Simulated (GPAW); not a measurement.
InRh, 2 atoms in the cell. It takes space group Pm-3m (No. 221, cubic). Conventional cell: a = 3.196 Å, b = 3.196 Å, c = 3.196 Å, α = 90.00°, β = 90.00°, γ = 90.00°. Around In (site symmetry m-3m) lie 8 Rh at 2.77 Å. Around Rh (site symmetry m-3m) lie 8 In at 2.77 Å. 

- Program: GPAW 26.7.0
- Task: relaxation of cell and atoms
- Functional: PBEsol
- Potentials or basis: PAW data sets generated in the run's folder for this functional
- Cutoff: 600 eV
- Basis: pw
- k mesh: 8 × 8 × 8
- Occupations: fermi-dirac, width 0.05 eV
- Spin: no spin polarisation
- Target pressure: 2 GPa
- Maxiter: 150
- Optimizer: BFGS
- Fmax: 0.02 eV/Å
- Max steps: 60
- Target pressure: 2 GPa
- Convergence: density=1e-05 forces=0.0001

Potentials or basis: PAW data sets generated in the run's folder for this functional, pw.

Launch:

```console
$ gpaw-setup -f PBEsol In Rh
$ OMP_NUM_THREADS=1 python run.py
```

Hardware: 1 thread of Intel(R) Xeon(R) 6975P-C (Granite Rapids) (shared host).

**Question.** How long does it take, and how much memory?

**Answer.** Run time: 25 s on 1 thread of Intel(R) Xeon(R) 6975P-C (Granite Rapids), on a shared host, peak memory 0.19 GiB. Counts: scf iterations 28, plane waves 1108, bands 25, k points 35, ion steps 3.
